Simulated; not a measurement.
# GeS (Cmcm), generalised stacking fault

All numbers below come from an electronic-structure code, DFT PBE+D3(BJ), scalar-relativistic, plane waves, PAW. The runs took a 420 eV cutoff, a Γ-centred 9×9×3 mesh and Gaussian smearing (0.03 eV). No spin polarisation. Energies are free energies at this smearing, counted from the undisturbed cell; pressure is positive in compression.

The undisturbed cell (relaxed at this level; this form isn't the usual structure):

```yaml
crystal:
  lattice:
    - [-3.83179, 0.00000, 0.00000]
    - [0.00000, 0.00000, -3.81993]
    - [0.00000, -10.61526, 0.00000]
  atoms:
    - { symbol: Ge, position: [0.00000, 0.75000, 0.36912] }
    - { symbol: Ge, position: [0.50000, 0.75000, 0.86912] }
    - { symbol: Ge, position: [0.00000, 0.25000, 0.63088] }
    - { symbol: Ge, position: [0.50000, 0.25000, 0.13088] }
    - { symbol: S, position: [0.00000, 0.75000, 0.14450] }
    - { symbol: S, position: [0.50000, 0.75000, 0.64450] }
    - { symbol: S, position: [0.00000, 0.25000, 0.85550] }
    - { symbol: S, position: [0.50000, 0.25000, 0.35550] }
```

The cut lies on the cell's a–b face, a (0 -1 0) plane (indices in the standard cell, whose axes needn't be the Cartesian ones shown) of area 14.64 Å², between layers 2.78 Å apart. Vector c is tilted by f times 1·a − 1·b (length 5.411 Å) with the atoms' Cartesian places fixed: one unrelaxed fault a cell.

```
     f  γ (mJ/m²) shear traction, the slope of γ along the slip (GPa) gap on the mesh (eV)
0.0000          0                                                  0.0                  0.23
0.0833         25                                                  1.0                  0.23
0.1667         76                                                  1.0                  0.24
0.2500        100                                                  0.0                  0.29
0.3333         74                                                 -1.0                  0.35
0.4167         23                                                 -1.0                  0.41
0.5000         -2                                                  0.0                  0.44
```

By symmetry 0.6667 repeats 0.3333, 0.8333 repeats 0.1667, 0.5833 repeats 0.4167, 0.7500 repeats 0.2500, 0.9167 repeats 0.0833 in energy, with the opposite slope along the path.

Cost: 7 runs of about 5 core-minutes in all, on Arm Neoverse V2 (shared hosts).